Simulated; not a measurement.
# AlP: varying the input, part 2 of 2

Aim: change settings of a sound input for AlP at random, sound and unsound, see how each run ends, and step back from each failure until it runs.

DFT PBE, scalar-relativistic, plane waves, PAW for the reference; the trials change it, as their inputs show. Earlier steps stand in the parts before.

These settings were drawn at random to show what each does; none of the numbers is a converged property of the crystal.

The input of step 2, to which the differences refer:

```yaml
crystal:
  lattice:
    - [0.0, 2.736483713, 2.736483713]
    - [2.736483713, 0.0, 2.736483713]
    - [2.736483713, 2.736483713, 0.0]
  atoms:
    - { symbol: Al, position: [0.0, 0.0, 0.0] }
    - { symbol: P, position: [0.75, 0.75, 0.75] }
basis:
  ecutwfc: 420
kpoints:
  mp_grid: { grid: [4, 4, 4] }
hamiltonian:
  xc: pbe
scf:
  occupations: { method: gaussian, width: 0.1 }
output:
  forces: true
  stress: true
  eigenvalues: true
```

**8. Trial 5, with the solver set back**

Input file input.yaml:

```yaml
crystal:
  lattice:
    - [0.0, 2.736483713, 2.736483713]
    - [2.736483713, 0.0, 2.736483713]
    - [2.736483713, 2.736483713, 0.0]
  atoms:
    - { symbol: Al, position: [0.0, 0.0, 0.0] }
    - { symbol: P, position: [0.75, 0.75, 0.75] }
basis:
  ecutwfc: 420
kpoints:
  mp_grid: { grid: [2, 2, 2] }
hamiltonian:
  xc: pbe
scf:
  occupations: { method: gaussian, width: 0.1 }
  max_iter: 3
  convergence: { accept_max_iter: true }
output:
  forces: true
  stress: true
  eigenvalues: true
```

The run is started by

```
$ dft run input.yaml --threads 1 --pin off --max-ram 1331MiB --backend cpu --events-out ev --progress --plain --runs-dir out
```

Standard output:

```text
Warning: output.stress: scf.convergence.accept_max_iter lets an SCF close with its threshold on dr2 unmet. What such a close leaves in the stress no threshold then bounds, and a free energy that looks settled does not show it. To mend it, remove scf.convergence.accept_max_iter
settings of this run that can trade accuracy for cost: scf.convergence.accept_max_iter: true. Do not mix this run's numbers with those of runs without the same settings; the input reference describes each key
Warning: RAYON_NUM_THREADS=1 ignored (pool sized by the plan → 1); use --threads N
Engine: dft, x86_64-unknown-linux-gnu
Pseudopotentials: kind: paw
Pseudopotential: Al, paw, valence charge 3, recommended cutoff 420 eV (normal), Al.paw
Pseudopotential: P, paw, valence charge 5, recommended cutoff 420 eV (normal), P.paw
Functional definition: PBE
  parameter kappa = 0.804
  parameter beta = 0.06672455060314922
  exchange = pbe_x(kappa = kappa, mu = beta*pi^2/3)
  correlation = pbe_c(beta = beta)
Crystal: 2 atoms, lattice volume = 40.983 Å³
Basis set: ecut = 420 eV, 821 PW (Γ), exchange–correlation on 54×54×54 points (8 copies of the dense FFT grid, shifted against one another)
Bands: 8, of which v1, the nominal top of the filled ones, is band 4 counted from 1 (3 counted from 0)
Symmetry: 24 space group operations
Space group: F-43m (ITA 216), of the structure as read, at distance tolerance 3.4e-5 Å
k-points: 3 of 8
Non-local potential: Al, projectors of the file, l = 0: 2, l = 1: 2, l = 2: 1
Non-local potential: P, projectors of the file, l = 0: 2, l = 1: 2, l = 2: 2
PAW form: soft (Blöchl's): semilocal exchange-correlation on the pseudo side does not see the compensation charge
PAW one-centre angular grid: Al, 110 points (default); XC on 64 Gauss nodes
PAW one-centre angular grid: P, 110 points (default); XC on 64 Gauss nodes
Initial density: superposition of atomic densities (neutral atoms: chi_scale 0, normalization atom), corrected by the library's trained network
Initial wavefunctions: pseudopotential atomic-orbital guess
Functional: x = pbe(κ = 0.804, μ = 0.2195149727645171), c = pbe(β = 0.06672455060314922)
SCF iter   1: F=—  HF=-1292.661643 eV  |F-HF|=—  |Δ(HF+E_count)|=         —  Δρ=1.42e-2  dr2=1.50e-1  ethr=1.77e-3  ⟨swp⟩=4.3  Hψ=399  notcnv=0
preconditioner: auto → none  [insulator: Δε(μ)=1.580 eV  Ē_g=9.749 eV  σ=0.100 eV  W_gap=1.00  n_scr=8 (ndim 8)  ℏωp=16.4 eV  f_vac=0.000  D(μ)=0.00/eV (n_scr^D=0)  ε∞_Penn≈3.8]
SCF iter   2: F=—  HF=-1292.620429 eV  |F-HF|=—  |Δ(HF+E_count)|=   4.12e-2  Δρ=4.64e-3  dr2=8.69e-3  ethr=1.77e-3  ⟨swp⟩=4.3  Hψ=192  notcnv=0
SCF iter   3: F=-1292.621742 eV  HF=-1292.621234 eV  |F-HF|=5.09e-4  |Δ(HF+E_count)|=   8.05e-4  Δρ=1.76e-3  dr2=1.27e-3  ethr=1.09e-4  ⟨swp⟩=4.0  Hψ=165  notcnv=0
stopped at the declared iteration budget: scf.max_iter = 3 spent with dr2 = 1.3e-3 eV against the standard gate 1.0e-7 eV (scf.convergence.accept_max_iter; the run is reported unconverged — every observable carries the unconverged density's error)
SCF 1 stopped at its iteration budget after 3 iterations (unconverged): F = -1292.621742 eV  dr2 = 1.27e-3
SCF stopped at the declared iteration budget after 3 iterations (unconverged)
Free energy (F): -1292.621742 eV
Harris-Foulkes:  -1292.621234 eV  (|F-HF|=5.09e-4)
Internal energy: -1292.621742 eV  (E = F + TS)
E sigma→0 (E₀):  -1292.621742 eV
Fermi energy:    6.001657 eV
--- Per-component energies (eV) ---
  E_band       = 8.444151
  E_kinetic    = 98.571328
  E_local      = -86.888079  (includes V_loc(G=0)·N_el)
  E_nonlocal   = 44.107620
  E_hartree    = 27.789552
  E_xc         = -102.598697
  E_vxc        = -91.401173  (∫ρ·V_xc dr)
  E_paw        = -1036.883529  (= ΣΔE_a)
  E_vpaw       = -11.295651  (= ΣTr[D̂ρ^β])
  E_aug_tail   = 0.000001  (compensation charges beyond the density's cutoff)
  E_ewald      = -236.719938
  E_smearing   = -0.000000  (= −TS)
  E_closure    = 0.000000  (closes the sum)
  Σ components = -1292.621742   (vs F -1292.621742, Δ=0.00e0)
--- Forces (eV/Å), atoms counted from 1 ---
  atom   1  Al    -0.00000000     0.00000000    -0.00000000
  atom   2  P      0.00000000    -0.00000000     0.00000000
  max |Σ_I F_I| component: 3.70e-17 eV/Å
--- Stress (GPa, compression-positive) ---
        7.601165      -0.000000      -0.000000
        0.000000       7.601165       0.000000
       -0.000000       0.000000       7.601165
  P = ⅓ Tr σ = 7.6012 GPa (76.012 kbar)
--- Band table (eV) ---
  k-point 0: bands = ["-6.1955", "5.3086", "5.3086", "5.3086", "8.5048", "9.6427", "9.6427", "9.6427"]
  k-point 1: bands = ["-4.4722", "-0.3357", "4.5183", "4.5183", "7.9512", "9.9058", "9.9058", "13.4272"]
  k-point 2: bands = ["-3.7806", "-0.1280", "3.1430", "3.1430", "6.6948", "7.5933", "16.1732", "16.1732"]
settings of this run that can trade accuracy for cost: scf.convergence.accept_max_iter: true. Do not mix this run's numbers with those of runs without the same settings; the input reference describes each key
```

Run time: 3.1 s. Hardware: 1 thread of an x86-64 CPU, shared host; peak memory 0.27 GiB.

The run stops unconverged after 3 SCF iterations (the limit was accepted, so it prints numbers of an unconverged density).

**9. Trial 5, with the SCF limits set back**

input.yaml: that of step 8 with these lines changed.

```diff
@@ -16,4 +16,3 @@
   occupations: { method: gaussian, width: 0.1 }
-  max_iter: 3
-  convergence: { accept_max_iter: true }
+  max_iter: 63
 output:
```

The run is started by

```
$ dft run input.yaml --threads 1 --pin off --max-ram 1331MiB --backend cpu --events-out ev --progress --plain --runs-dir out
```

Standard output (excerpt; [...] marks lines left out):

```text
[...]
SCF converged after 6 iterations
Free energy (F): -1292.621870 eV
[...]
E sigma→0 (E₀):  -1292.621870 eV
Fermi energy:    6.032277 eV
[...]
--- Forces (eV/Å), atoms counted from 1 ---
  atom   1  Al    -0.00000000     0.00000000     0.00000000
  atom   2  P      0.00000000    -0.00000000    -0.00000000
[...]
--- Stress (GPa, compression-positive) ---
        7.564880       0.000000      -0.000000
        0.000000       7.564880       0.000000
       -0.000000       0.000000       7.564880
  P = ⅓ Tr σ = 7.5649 GPa (75.649 kbar)
--- Band table (eV) ---
  k-point 0: bands = ["-6.1691", "5.3334", "5.3334", "5.3334", "8.5451", "9.6638", "9.6638", "9.6638"]
[...]
```

Run time: 2.7 s. Hardware: 1 thread of an x86-64 CPU, shared host; peak memory 0.27 GiB.

The run converges in 6 SCF iterations on 3 irreducible k-points: energy 861 meV per atom above the reference, pressure 7.56 GPa, gap between the k-points 1.40 eV.

**10. Trial 6**

input.yaml: that of step 2 with these lines changed.

```diff
@@ -9,3 +9,3 @@
 basis:
-  ecutwfc: 420
+  ecutwfc: "24 Ha"
 kpoints:
@@ -16,2 +16,3 @@
   occupations: { method: gaussian, width: 0.1 }
+  lower_state_search: "off"
 output:
```

The run is started by

```
$ dft run input.yaml --threads 1 --pin off --max-ram 1331MiB --backend cpu --events-out ev --progress --plain --runs-dir out
```

Standard output (excerpt; [...] marks lines left out):

```text
[...]
SCF converged after 6 iterations
Free energy (F): -1294.345563 eV
[...]
E sigma→0 (E₀):  -1294.345563 eV
Fermi energy:    5.800504 eV
[...]
--- Forces (eV/Å), atoms counted from 1 ---
  atom   1  Al    -0.00000000     0.00000000    -0.00000000
  atom   2  P      0.00000000    -0.00000000    -0.00000000
[...]
--- Stress (GPa, compression-positive) ---
        2.026551       0.000000      -0.000000
       -0.000000       2.026551       0.000000
       -0.000000       0.000000       2.026551
  P = ⅓ Tr σ = 2.0266 GPa (20.266 kbar)
--- Band table (eV; the first three rows and the last of 8) ---
  k-point 0: bands = ["-6.4493", "5.0147", "5.0147", "5.0147", "8.2556", "9.5432", "9.5432", "9.5432"]
[...]
```

Run time: 3.6 s. Hardware: 1 thread of an x86-64 CPU, shared host; peak memory 0.31 GiB.

The run converges in 6 SCF iterations on 8 irreducible k-points: energy 0.43 meV per atom below the reference, pressure 2.03 GPa, gap between the k-points 1.57 eV.

**11. Trial 7**

Input file input.yaml:

```yaml
crystal:
  lattice:
    - [0.0, 2.736483713, 2.736483713]
    - [2.736483713, 0.0, 2.736483713]
    - [2.736483713, 2.736483713, 0.0]
  atoms:
    - { symbol: Al, position: [0.0, 0.0, 0.0] }
    - { symbol: P, position: [0.75, 0.75, 0.75] }
basis:
  ecutwfc: "14 Ha"
  ecutrho_ratio: 10
kpoints:
  mp_grid: { grid: [2, 2, 2] }
hamiltonian:
  xc: pbesol
scf:
  occupations: { method: methfessel_paxton, width: 0.41 }
  n_extra_bands: 12
  mixing: { beta: 0.1 }
  max_iter: 97
output:
  forces: true
  stress: false
  eigenvalues: true
```

The run is started by

```
$ dft run input.yaml --threads 1 --pin off --max-ram 1331MiB --backend cpu --events-out ev --progress --plain --runs-dir out
```

Standard output (excerpt; [...] marks lines left out):

```text
Warning: basis.ecutwfc = 380.959407443832 eV is below the records' recommended 420 eV, and the density's cutoff is lower with it unless basis.ecutrho_ratio is high enough to keep the records' density cutoff: compare with a run at a higher cutoff
Warning: RAYON_NUM_THREADS=1 ignored (pool sized by the plan → 1); use --threads N
scf.n_extra_bands = 12 over 4 filled bands (N_el = 8.0): the run solves 16 bands
[...]
Pseudopotentials: kind: paw
Pseudopotential: Al, paw, valence charge 3, recommended cutoff 420 eV (normal), Al.paw
Pseudopotential: P, paw, valence charge 5, recommended cutoff 420 eV (normal), P.paw
Functional definition: PBEsol
[...]
Crystal: 2 atoms, lattice volume = 40.983 Å³
Basis set: ecut = 380.959407443832 eV, 701 PW (Γ), exchange–correlation on 80×80×80 points (8 copies of the dense FFT grid, shifted against one another)
Bands: 16, of which v1, the nominal top of the filled ones, is band 4 counted from 1 (3 counted from 0)
Symmetry: 24 space group operations
[...]
SCF iter   7: F=-1263.846980 eV  HF=-1263.846980 eV  |F-HF|=7.19e-11  |Δ(HF+E_count)|=   2.21e-8  S|Δr|=    0.00e0  Δρ=6.63e-7  dr2=2.23e-10  ethr=2.73e-10  ⟨swp⟩=3.0  Hψ=162  notcnv=0
[...]
SCF converged after 7 iterations
Stability not checked: this state was not tested for a lower state beside it, because cold or Methfessel-Paxton smearing, or corrected tetrahedra, fill the levels in a way that the test cannot read (fill_not_monotonic; see scf.lower_state_search)
Free energy (F): -1263.846980 eV
[...]
E sigma→0 (E₀):  -1263.855263 eV
Entropy (-TS):   0.033132 eV (16.566 meV/atom)
Fermi energy:    5.914945 eV
Step filling:    the computed levels leave a gap of 1.2073 eV = 2.9 smearing widths at the electron count; against every level under it full and every level over it empty, smearing changes F+E_penalty+E_count by +6.973 meV and its σ→0 estimate by -1.310 meV
[...]
--- Forces (eV/Å), atoms counted from 1 ---
  atom   1  Al    -0.00000000     0.00000000     0.00000000
  atom   2  P      0.00000000    -0.00000000     0.00000000
[...]
--- Band table (eV) ---
  k-point 0: bands = ["-6.2283", "5.3112", "5.3112", "5.3112", "8.3823", "9.5510", "9.5510", "9.5510", "13.8386", "13.8386", "15.1462", "17.1094", "17.1094", "17.1094", "21.0648", "28.7089"]
[...]
```

Run time: 4.2 s. Hardware: 1 thread of an x86-64 CPU, shared host; peak memory 0.3 GiB.

The run converges in 7 SCF iterations on 3 irreducible k-points: gap between the k-points 1.21 eV. It warns that the cutoff lies under the recommended one.

**12. Results**

This closing draws on all 2 parts.

```
trial                                                                                                                                 keys drawn  first outcome                    set back  last run, energy against the reference (per atom)  its CPU time
    1                      the wavefunction cutoff, the k-points, the occupations, the spin settings, the functional, the grid and accuracy keys      converged                        none                                                n/a         3.4 s
    2                                                                                                          the structure, the density cutoff      converged                        none                                           3.44 meV         1.5 s
    3                                                                             the search for lower states, the spin settings, the functional      converged                        none                                                n/a         1.5 s
    4                                                    the dispersion correction, the SCF limits, the occupations, the spin settings, the task      converged                        none                                                n/a         6.8 s
    5                                                                                                   the SCF limits, the k-points, the solver        refused  the solver, the SCF limits                                            861 meV         1.1 s
    6                                                                                       the wavefunction cutoff, the search for lower states      converged                        none                                          -0.43 meV           2 s
    7  the band count, the wavefunction cutoff, the k-points, the mixing, the occupations, the outputs asked, the density cutoff, the functional      converged                        none                                                n/a         1.7 s
```

Of the 7 drawn inputs in this table 6 converged at once. Energies (at zero smearing) are compared only where functional, U, dispersion, potentials, charge, fields and number of atoms are the reference's. Settings here are deliberately varied, not converged.
